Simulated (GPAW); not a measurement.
Runs of GPAW 26.7.0 on Ge. The structure is tetragonal, space group I4_1/amd (No. 141). The conventional cell has a = 5.149 Å, b = 5.149 Å, c = 2.795 Å, α = 90.00°, β = 90.00°, γ = 90.00°. Ge (site symmetry -4m2) is surrounded by 6 Ge at 2.67 to 2.79 Å. This isn't the form of Ge at room conditions, which is diamond.

```tsv
task	level	potentials or basis	spin	cell	k mesh	smearing	band path	band points	spin axis theta (degrees)	spin axis phi (degrees)	eigensolver	gap on the mesh (eV)	pressure (GPa)
single point	PBE	GPAW PAW data sets (gpaw-data 1.2.1), pw	off	as given	11 × 11 × 11	gaussian 0.027 eV	-	-	-	-	-	none	3.1
single point	PBE	GPAW PAW data sets (gpaw-data 1.2.1), pw	off	as given	11 × 11 × 11	gaussian 0.021 eV	-	-	-	-	-	none	3.1
single point	PBE	GPAW PAW data sets (gpaw-data 1.2.1), pw	off	as given	11 × 11 × 11	gaussian 0.024 eV	-	-	-	-	-	none	3.1
single point	LDA	the program's PAW data sets (release 1.2.1) made for this functional, pw	off	as given	11 × 11 × 11	gaussian 0.1 eV	-	-	-	-	-	none	-2.5
single point	PBE	GPAW PAW data sets (gpaw-data 1.2.1), pw	off	as given	11 × 11 × 11	gaussian 0.019 eV	-	-	-	-	-	none	3.1
single point	PBE	GPAW PAW data sets (gpaw-data 1.2.1), pw	off	as given	11 × 11 × 11	gaussian 0.015 eV	-	-	-	-	-	none	3.1
band structure	r2SCAN	GPAW PAW data sets (gpaw-data 1.2.1), pw	SOC, no magnetisation	as given	8 × 8 × 8	fermi-dirac 0.05 eV	GXMGZPNZ1M,XP	80	90	0	-	-	(a)
single point	PBE	GPAW PAW data sets (gpaw-data 1.2.1), pw	off	as given	11 × 11 × 11	gaussian 0.018 eV	-	-	-	-	-	none	3.1
single point	PBE	GPAW PAW data sets (gpaw-data 1.2.1), pw	off	as given	11 × 11 × 11	gaussian 0.02 eV	-	-	-	-	-	none	3.1
single point	PBE	GPAW PAW data sets (gpaw-data 1.2.1), pw	off	as given	11 × 11 × 11	gaussian 0.022 eV	-	-	-	-	-	none	3.1
relaxation of cell and atoms	BLYP+D3(BJ)	PAW data sets generated in the run's folder for this functional, pw	off	relaxed	11 × 11 × 11	fermi-dirac 0.05 eV	-	-	-	-	davidson	none	-0.1
single point	PBE	GPAW PAW data sets (gpaw-data 1.2.1), pw	off	as given	11 × 11 × 11	gaussian 0.029 eV	-	-	-	-	-	none	3.1
```

Alike in all rows: cutoff (eV) 600.

**Question.** Fill in the values left out.

**Answer.** (a) 0.2.

Caveats: spin-orbit coupling was added after a scalar SCF, so levels and gaps hold it while energy, forces, pressure and moments don't (some runs); this program's spin-orbit splittings come out too wide for heavy elements (some runs); the PAW data sets were made with another functional, which shifts forces and pressure a little (some runs); the real-space grid changes only in steps as the cell moves (some runs); pairwise dispersion overbinds metals, which lowers pressure and volume (some runs).

A k mesh can miss the band edges, and rows without SOC leave out spin-orbit coupling on Ge.

A gap of «none» marks a metal or a gap under the smearing width.

Wall time of the runs with 2 atoms in the input: PBE single point (7 runs), 24 to 51 s each; LDA single point, 49 s; r2SCAN band structure, 1.9 min; BLYP+D3(BJ) cell relaxation, 4 min. They ran on one thread of Arm Neoverse N1 or Arm Neoverse V2. Each time covers all that its run computed. The hosts were shared with other jobs.
